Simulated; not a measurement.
# Cu3Sn under changes of volume

One of the cells (14.652 Å³/atom); the others are scaled copies at fixed shape and fractional positions:

```
Sn Cu
1.0
     0.00000    3.08303    3.08303
     3.08303    0.00000    3.08303
     3.08303    3.08303    0.00000
Sn Cu
1 3
Direct
  0.00000 0.00000 0.00000
  0.25000 0.25000 0.25000
  0.75000 0.75000 0.75000
  0.50000 0.50000 0.50000
```

The cell comes from a database or a generator and needn't be the stable form of this composition.

```yaml
Program: an electronic-structure code
Functional: PBEsol
Potentials_or_basis: all-electron LAPW, scalar-relativistic
Cutoff: 277 eV (chosen from the basis error)
Basis_error_allowed: 0.001 eV/atom
k_mesh: 8 × 8 × 8
Occupations: fermi-dirac, width 0.05 eV
Spin: no spin polarisation
```

```csv
volume (Å³/atom),energy over the lowest point (meV/atom),pressure (GPa)
13.773,0.00,1.0
14.066,0.61,-1.6
14.359,5.79,-4.0
14.652,14.99,-6.1
14.945,?,?
15.238,43.54,-9.4
15.531,62.05,-10.8
```

Problem. What does the run at 14.945 Å³/atom give?

Solution. Energy over the lowest point 27.72 meV/atom; pressure -7.9 GPa.

Worked out: A Birch-Murnaghan fit of order 3 (a polynomial in V^(-2/3)) to the other rows has its minimum at 13.88 Å³/atom with B0 = V·E''(V) = 129 GPa and B' = 5.2. It gives 27.72 meV/atom at 14.945 Å³/atom, against the run's 27.72, and -dE/dV = -7.8 GPa, against -7.9.

Energies are extrapolated to zero smearing.

Time and hardware: 7 timed runs behind this (PBEsol single point; inputs of 4 atoms) took 13 to 14 s of wall time each (median 14 s), on 2 threads of Arm Neoverse V2. Launch command: `dft run input.yaml --threads 2 --pin off --max-ram 8192MiB --backend cpu --events-out ev --progress --plain --runs-dir out`. The hosts were shared, and the program was a development build.
